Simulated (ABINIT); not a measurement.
TiAu:

```
CELL_PARAMETERS angstrom
2.98648 0.00000 0.00000
-1.49324 2.58636 0.00000
0.00000 0.00000 4.55402
ATOMIC_POSITIONS crystal
Au 0.33333 0.66667 0.50000
Ti 0.00000 0.00000 0.00000
```

Measurements of this composition are mostly on another form, of space group No. 51.

```yaml
Program: ABINIT 10.8.3 (patched build)
Task: relaxation of cell and atoms
Functional: PBE
Dispersion: D3(BJ)
Potentials_or_basis: JTH PAW PBE v2.0
Cutoff: 544 eV
k_mesh: 10 × 10 × 6
Occupations: fermi-dirac, width 0.05 eV
Spin: no spin polarisation
```

At the start: pressure -6.8 GPa; volume 17.59 Å³/atom.

How do energy, volume and symmetry change on relaxing?

Over 9 steps the energy falls by 22.2 meV/atom and the volume is 16.58 Å³/atom (-5.7 %); space group P-6m2 (No. 187, to 0.05 Å).

The path:
```
step  energy change (eV)  largest force (eV/Å)  pressure (GPa)  volume (Å³)
   1              0.0000                0.0000           -6.79        35.18
   2             -0.0252                0.0000           -4.29        34.45
   3             -0.0400                0.0000            0.40        33.29
   4             -0.0406                0.0000            0.02        33.36
   5             -0.0421                0.0000           -0.59        33.44
   6             -0.0436                0.0000           -0.77        33.40
   7             -0.0442                0.0000           -0.40        33.27
   8             -0.0443                0.0000           -0.07        33.18
   9             -0.0443                0.0000           -0.01        33.17
```

Final structure:
```cif
data_structure
_symmetry_space_group_name_H-M 'P 1'
_symmetry_Int_Tables_number 1
_cell_length_a 2.8965
_cell_length_b 2.8965
_cell_length_c 4.5653
_cell_angle_alpha 90.000
_cell_angle_beta 90.000
_cell_angle_gamma 120.000
_cell_volume 33.17
loop_
_atom_site_label
_atom_site_type_symbol
_atom_site_fract_x
_atom_site_fract_y
_atom_site_fract_z
_atom_site_occupancy
Au1 Au 0.33333 0.66667 0.50000 1
Ti1 Ti 0.00000 0.00000 0.00000 1
```

Caveat: pairwise dispersion overbinds metals, which lowers pressure and volume.

Time and hardware: the PBE+D3(BJ) cell relaxation behind this (2 atoms in its input) took 7.6 min (wall time) on one thread of Arm Neoverse V1. Launch command: `abinit run.abi > log 2>&1`. The host was shared with other jobs, which can slow a run.
